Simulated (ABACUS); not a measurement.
Crystal: NaFeO2.

```
CELL_PARAMETERS angstrom
1.50900 0.87122 5.33705
-1.50900 0.87122 5.33705
0.00000 -1.74245 5.33705
ATOMIC_POSITIONS crystal
Fe 0.50000 0.50000 0.50000
Na 0.00000 0.00000 0.00000
O 0.23486 0.23486 0.23486
O 0.76514 0.76514 0.76514
```

The cell is a database's computed one.

| Property | Result |
| --- | --- |
| Program | ABACUS 3.10.1 |
| Task | single point |
| Functional | PBE |
| Potentials or basis | PseudoDojo NC SR 0.4.1 PBE standard |
| Cutoff | 1225 eV |
| Density cutoff | 4898 eV |
| Basis | plane waves |
| k mesh | 10 × 10 × 10 |
| Occupations | fermi-dirac, width 0.05 eV |
| Spin | collinear spin, ferromagnetic start |
| Starting moments | [3.0, 0.0, 0.0, 0.0] μB |

On this cell: pressure 5.4 GPa; largest force 0.153 eV/Å; net moment 4.97 μB per cell; band gap on the k mesh none (metal or under the smearing width).

The same run follows on a disturbed copy (atoms moved at random, drawn with an rms of 0.05 Å):

```
Fe Na O
1.0
     1.50900    0.87122    5.33705
    -1.50900    0.87122    5.33705
     0.00000   -1.74245    5.33705
Fe Na O
1 1 2
Direct
  0.48609 0.50312 0.51078
  0.99195 0.03709 0.96726
  0.26708 0.21567 0.22563
  0.76813 0.77898 0.75284
```

Problem. What does the disturbed cell give?

Solution. The energy (extrapolated to zero smearing) moves by +10.5 meV/atom; pressure 6.2 GPa; largest force 0.402 eV/Å; net moment 4.96 μB per cell; band gap on the k mesh none (metal or under the smearing width).

Forces on the atoms (eV/Å):
```
Fe   0.104  0.171  0.140
Na   0.243 -0.115  0.210
O   -0.400  0.009  0.037
O    0.053 -0.065 -0.387
```

Stress tensor (GPa, compression positive):
```
 6.16  0.94 -0.64
 0.94  5.99  0.37
-0.64  0.37  6.54
```

Caveats: a cell with one magnetic atom can't hold antiferromagnetic order, which such compounds often take; semilocal functionals often make such compounds metallic where correlation or magnetic order opens a gap, which also shifts bond lengths.

Time and hardware: of two timed runs behind this (PBE single point; inputs of 4 atoms), the shorter took 4.9 min of wall time and the longer 21 min, on 4 MPI ranks of Intel Xeon Platinum 8488C (Sapphire Rapids). Launch command: `OMP_NUM_THREADS=1 mpirun -np 4 abacus > log`. The hosts were shared with other jobs.
